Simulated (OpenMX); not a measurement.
# Zr (P6_3/mmc) in OpenMX: a series of runs

One crystal, Zr, is run at these levels: LDA; tasks: band structure, single point, equation of state.

All numbers are computed with OpenMX 3.8.5; they aren't measurements. Logs are shortened: lines on timing, memory, paths and dates and some standing lists are left out, and cuts for length are marked.

## (1) Starting point

It takes space group P6_3/mmc (No. 194, hexagonal). Conventional cell: a = 3.232 Å, b = 3.232 Å, c = 5.147 Å, α = 90.00°, β = 90.00°, γ = 120.00°. Zr (site symmetry -6m2) has 12 Zr at 3.18 to 3.23 Å as nearest neighbours.

## (2) Band structure, LDA

Contents of Zr.dat:

```
System.CurrrentDirectory             ./
System.Name                          Zr
DATA.PATH                            ./DFT_DATA13
level.of.stdout                      1
level.of.fileout                     0
Species.Number                       1
<Definition.of.Atomic.Species
  Zr  Zr7.0-s3p2d2           Zr_CA13
Definition.of.Atomic.Species>

Atoms.Number                         2
Atoms.SpeciesAndCoordinates.Unit     FRAC
<Atoms.SpeciesAndCoordinates
    1  Zr    0.6666666667    0.3333333333    0.7500000000   6.000  6.000
    2  Zr    0.3333333333    0.6666666667    0.2500000000   6.000  6.000
Atoms.SpeciesAndCoordinates>

Atoms.UnitVectors.Unit               Ang
<Atoms.UnitVectors
     3.2320000000    0.0000000000    0.0000000000
    -1.6160000000    2.7989941050    0.0000000000
     0.0000000000    0.0000000000    5.1470000000
Atoms.UnitVectors>

scf.XcType                           LDA
scf.SpinPolarization                 off
scf.ElectronicTemperature            580.226
scf.energycutoff                     400.0
scf.maxIter                          100
scf.EigenvalueSolver                 band
scf.Kgrid                            9 9 5
scf.Mixing.Type                      rmm-diisk
scf.Init.Mixing.Weight               0.05
scf.Min.Mixing.Weight                0.001
scf.Max.Mixing.Weight                0.3
scf.Mixing.History                   25
scf.Mixing.StartPulay                8
scf.criterion                        1.0e-8
scf.stress.tensor                    on
MD.Type                              nomd
Band.dispersion                      on
Band.Nkpath                          9
<Band.kpath
    8   0.000000  0.000000  0.000000    0.500000  0.000000  0.000000  G M
    5   0.500000  0.000000  0.000000    0.333333  0.333333  0.000000  M K
   10   0.333333  0.333333  0.000000    0.000000  0.000000  0.000000  K G
    5   0.000000  0.000000  0.000000    0.000000  0.000000  0.500000  G A
    8   0.000000  0.000000  0.500000    0.500000  0.000000  0.500000  A L
    5   0.500000  0.000000  0.500000    0.333333  0.333333  0.500000  L H
   10   0.333333  0.333333  0.500000    0.000000  0.000000  0.500000  H A
    5   0.500000  0.000000  0.500000    0.500000  0.000000  0.000000  L M
    5   0.333333  0.333333  0.000000    0.333333  0.333333  0.500000  K H
Band.kpath>
```

Potentials or basis: OpenMX 2013 LDA set, Zr7.0-s3p2d2, grid cutoff 400 Ry.

Launch:

```bash
$ openmx Zr.dat -nt 1 > Zr.std
```

Zr.out:

```text
Required cutoff energy (Ryd) for 3D-grids = 400.0000
      Used cutoff energy (Ryd) for 3D-grids = 432.1497, 432.1497, 414.0710
  Num. of grids of a-, b-, and c-axes = 35, 35, 63

  Num.Grid1.    35
  Num.Grid2.    35
  Num.Grid3.    63

  Cell_Volume =    314.212900326806 (Bohr^3)
  GridVol     =      0.004071433759 (Bohr^3)
  Cell vectors (bohr) of the grid cell (gtv)
    gtv_a =  0.174502697002,  0.000000000000,  0.000000000000
    gtv_b = -0.087251348501,  0.151123768631,  0.000000000000
    gtv_c =  0.000000000000,  0.000000000000,  0.154387613702
    |gtv_a| =  0.174502697002
    |gtv_b| =  0.174502697001
    |gtv_c| =  0.154387613702

***********************************************************

***********************************************************
                  SCF history at MD= 1
***********************************************************

   SCF=   1  NormRD=  1.000000000000  Uele= -24.074682117589
   SCF=   2  NormRD=  0.405746558786  Uele= -24.093697997746
   SCF=   3  NormRD=  0.379787228835  Uele= -24.111301401446
   SCF=   4  NormRD=  0.258769879737  Uele= -24.192819929148
   SCF=   5  NormRD=  0.177864373295  Uele= -24.243444738986
   SCF=   6  NormRD=  0.123234237035  Uele= -24.274891761430
   SCF=   7  NormRD=  0.085978460962  Uele= -24.294445653564
   SCF=   8  NormRD=  0.060335519479  Uele= -24.306623310487
   SCF=   9  NormRD=  0.002707307026  Uele= -24.327745617421
   SCF=  10  NormRD=  0.000256856707  Uele= -24.327184790008
   SCF=  11  NormRD=  0.000011770660  Uele= -24.327170185982
   SCF=  12  NormRD=  0.000002089513  Uele= -24.327168216682
   SCF=  13  NormRD=  0.000001676383  Uele= -24.327168283239
   SCF=  14  NormRD=  0.000000167822  Uele= -24.327168337321
   SCF=  15  NormRD=  0.000000646410  Uele= -24.327168374636
   SCF=  16  NormRD=  0.000000009037  Uele= -24.327168378117

***********************************************************
        Total energy (Hartree) at MD = 1
***********************************************************

  Uele.        -24.327168378117

  Ukin.         29.040231105997
  UH0.       -1083.583627388262
  UH1.           0.003748386883
  Una.         -53.091860535363
  Unl.          16.080040678779
  Uxc0.         -7.578137595055
  Uxc1.         -7.578137595055
  Ucore.      1009.808980848678
  Uhub.          0.000000000000
  Ucs.           0.000000000000
  Uzs.           0.000000000000
  Uzo.           0.000000000000
  Uef.           0.000000000000
  UvdW           0.000000000000
  Utot.        -96.898762093399

  Note:
[... 19 lines left out ...]
  (see also PRB 72, 045121(2005) for the energy contributions)

  Chemical potential (Hartree)      -0.204883215604

***********************************************************
           Eigenvalues (Hartree) of SCF KS-eq.
***********************************************************

   Chemical Potential (Hatree) =  -0.20488321560368
   Number of States            =  24.00000000000000
   Eigenvalues
              Up-spin           Down-spin

   kloop=0
   k1=  -0.44444 k2=  -0.44445 k3=  -0.40000

    1   -1.98560258769103  -1.98560258769103
    2   -1.98508820936719  -1.98508820936719
    3   -1.20279485804757  -1.20279485804757
    4   -1.20063521527700  -1.20063521527700
    5   -1.18340314151937  -1.18340314151937
    6   -1.18016403163885  -1.18016403163885
[... 12 lines left out ...]
   19    0.00666577181506   0.00666577181506
   20    0.02782102637773   0.02782102637773
   [... 18 higher levels ...]

   kloop=1
   k1=  -0.44444 k2=  -0.44445 k3=  -0.20000

    1   -1.98601620888800  -1.98601620888800
    2   -1.98466094987466  -1.98466094987466
    3   -1.20143247415994  -1.20143247415994
    4   -1.19599567342219  -1.19599567342219
    5   -1.18724438237275  -1.18724438237275
    6   -1.18200000922804  -1.18200000922804
[... 12 lines left out ...]
   19    0.01342071822017   0.01342071822017
   20    0.04573475834532   0.04573475834532
   [... 18 higher levels ...]

   [... 200 further k-points ...]

   kloop=202
   k1=   0.00000 k2=  -0.00000 k3=   0.00000

    1   -1.99185252157213  -1.99185252157213
    2   -1.98573656524181  -1.98573656524181
    3   -1.20676052338709  -1.20676052338709
    4   -1.17390912223199  -1.17390912223199
    5   -1.17390911592586  -1.17390911592586
    6   -1.16974162356187  -1.16974162356187
[... 12 lines left out ...]
   19   -0.04105198776795  -0.04105198776795
   20   -0.04105197176861  -0.04105197176861
   [... 18 higher levels ...]

***********************************************************
                   Mulliken populations
***********************************************************

  Total spin moment (muB)   0.000000000

                    Up spin      Down spin     Sum           Diff
      1   Zr      5.999999998  5.999999998  11.999999996   0.000000000
      2   Zr      6.000000002  6.000000002  12.000000004   0.000000000

 Sum of MulP: up   =    12.00000 down          =    12.00000
              total=    24.00000 ideal(neutral)=    24.00000

  Decomposed Mulliken populations

    1   Zr          Up spin      Down spin     Sum           Diff
            multiple
  s           0    0.998355678  0.998355678   1.996711355   0.000000000
   sum over m      0.998355678  0.998355678   1.996711355   0.000000000
  s           1    0.338818146  0.338818146   0.677636291   0.000000000
   sum over m      0.338818146  0.338818146   0.677636291   0.000000000
  s           2    0.008277683  0.008277683   0.016555366   0.000000000
   sum over m      0.008277683  0.008277683   0.016555366   0.000000000
   sum over m+mul  1.345451506  1.345451506   2.690903013   0.000000000
  px          0    1.000241656  1.000241656   2.000483311   0.000000000
  py          0    1.000241661  1.000241661   2.000483321   0.000000000
  pz          0    0.999748739  0.999748739   1.999497477   0.000000000
   sum over m      3.000232055  3.000232055   6.000464110   0.000000000
  px          1    0.110269929  0.110269929   0.220539858   0.000000000
  py          1    0.110270339  0.110270339   0.220540678   0.000000000
  pz          1    0.092975712  0.092975712   0.185951425   0.000000000
   sum over m      0.313515980  0.313515980   0.627031961   0.000000000
   sum over m+mul  3.313748035  3.313748035   6.627496071   0.000000000
  d3z^2-r^2   0    0.298589568  0.298589568   0.597179136   0.000000000
  dx^2-y^2    0    0.285420291  0.285420291   0.570840583   0.000000000
  dxy         0    0.285418714  0.285418714   0.570837427   0.000000000
  dxz         0    0.243171456  0.243171456   0.486342912   0.000000000
  dyz         0    0.243172762  0.243172762   0.486345525   0.000000000
   sum over m      1.355772791  1.355772791   2.711545582   0.000000000
  d3z^2-r^2   1   -0.004691474 -0.004691474  -0.009382948   0.000000000
  dx^2-y^2    1   -0.003080768 -0.003080768  -0.006161536   0.000000000
  dxy         1   -0.003080726 -0.003080726  -0.006161452   0.000000000
  dxz         1   -0.002059605 -0.002059605  -0.004119211   0.000000000
  dyz         1   -0.002059761 -0.002059761  -0.004119523   0.000000000
   sum over m     -0.014972335 -0.014972335  -0.029944669   0.000000000
   sum over m+mul  1.340800456  1.340800456   2.681600913   0.000000000

    2   Zr          Up spin      Down spin     Sum           Diff
            multiple
  s           0    0.998355678  0.998355678   1.996711355   0.000000000
   sum over m      0.998355678  0.998355678   1.996711355   0.000000000
  s           1    0.338818146  0.338818146   0.677636291   0.000000000
   sum over m      0.338818146  0.338818146   0.677636291   0.000000000
  s           2    0.008277683  0.008277683   0.016555366   0.000000000
   sum over m      0.008277683  0.008277683   0.016555366   0.000000000
   sum over m+mul  1.345451506  1.345451506   2.690903013   0.000000000
  px          0    1.000241656  1.000241656   2.000483311   0.000000000
  py          0    1.000241661  1.000241661   2.000483321   0.000000000
  pz          0    0.999748739  0.999748739   1.999497477   0.000000000
   sum over m      3.000232055  3.000232055   6.000464110   0.000000000
  px          1    0.110269929  0.110269929   0.220539859   0.000000000
  py          1    0.110270339  0.110270339   0.220540679   0.000000000
  pz          1    0.092975712  0.092975712   0.185951425   0.000000000
   sum over m      0.313515981  0.313515981   0.627031962   0.000000000
   sum over m+mul  3.313748036  3.313748036   6.627496072   0.000000000
  d3z^2-r^2   0    0.298589569  0.298589569   0.597179138   0.000000000
  dx^2-y^2    0    0.285420292  0.285420292   0.570840584   0.000000000
  dxy         0    0.285418714  0.285418714   0.570837429   0.000000000
  dxz         0    0.243171456  0.243171456   0.486342913   0.000000000
  dyz         0    0.243172763  0.243172763   0.486345526   0.000000000
   sum over m      1.355772795  1.355772795   2.711545589   0.000000000
  d3z^2-r^2   1   -0.004691474 -0.004691474  -0.009382948   0.000000000
  dx^2-y^2    1   -0.003080768 -0.003080768  -0.006161536   0.000000000
  dxy         1   -0.003080726 -0.003080726  -0.006161452   0.000000000
  dxz         1   -0.002059605 -0.002059605  -0.004119211   0.000000000
  dyz         1   -0.002059761 -0.002059761  -0.004119523   0.000000000
   sum over m     -0.014972335 -0.014972335  -0.029944670   0.000000000
   sum over m+mul  1.340800460  1.340800460   2.681600919   0.000000000

***********************************************************
       xyz-coordinates (Ang) and forces (Hartree/Bohr)
***********************************************************

<coordinates.forces
  2
    1    Zr     1.61600   0.93300   3.86025   0.000000000928 -0.000051033255  0.000108165752
    2    Zr    -0.00000   1.86600   1.28675  -0.000000000927  0.000051033255 -0.000108165752
coordinates.forces>

***********************************************************
       Fractional coordinates of the final structure
***********************************************************

     1     Zr     0.66666666670000   0.33333333330000   0.75000000000000
     2     Zr     0.33333333330000   0.66666666670000   0.25000000000000
```

It took 64 s on 1 thread of Arm Neoverse V1, shared host; peak memory 0.64 GiB.

Results:

```
Free energy             : -2636.7666 eV
Pressure                : -5.1 GPa
Largest force           : 0.006 eV/Å
Band gap along the path : none (metal or under the smearing width)
```

Forces in eV/Å, atoms in the order of the input:
```
Zr   0.000 -0.003  0.006
Zr   0.000  0.003 -0.006
```

Levels at the corners of the path, in eV from the Fermi level:
| point | band 8 | band 9 | band 10 | band 11 | band 12 | band 13 | band 14 | band 15 | band 16 | band 17 |
| --- | --- | --- | --- | --- | --- | --- | --- | --- | --- | --- |
| Γ | -26.24 | -5.72 | -3.10 | 0.82 | 0.82 | 1.00 | 1.17 | 1.53 | 1.53 | 2.10 |
| M | -26.34 | -2.62 | -2.58 | -2.19 | -0.25 | 0.47 | 0.73 | 1.42 | 4.88 | 5.28 |
| K | -26.63 | -2.14 | -1.42 | -1.42 | -1.19 | 0.23 | 0.23 | 1.78 | 4.34 | 4.34 |
| Γ | -26.24 | -5.72 | -3.10 | 0.82 | 0.82 | 1.00 | 1.17 | 1.53 | 1.53 | 2.10 |
| A | -26.31 | -4.01 | -4.01 | 0.04 | 0.04 | 0.72 | 0.72 | 0.72 | 0.72 | 3.93 |
| L | -26.46 | -2.93 | -2.93 | -1.09 | -1.09 | 1.64 | 1.64 | 2.18 | 2.18 | 5.11 |
| H | -26.41 | -1.49 | -1.49 | -1.28 | -1.28 | -0.06 | -0.06 | 2.06 | 2.06 | 4.45 |
| A|L | -26.31 | -4.01 | -4.01 | 0.04 | 0.04 | 0.72 | 0.72 | 0.72 | 0.72 | 3.93 |
| M|K | -26.34 | -2.62 | -2.58 | -2.19 | -0.25 | 0.47 | 0.73 | 1.42 | 4.88 | 5.28 |
| H | -26.41 | -1.49 | -1.49 | -1.28 | -1.28 | -0.06 | -0.06 | 2.06 | 2.06 | 4.45 |

Caveat: the basis of atomic orbitals isn't converged, which shifts pressures, moduli and gaps.

(Part 1 of 2 ends here.)
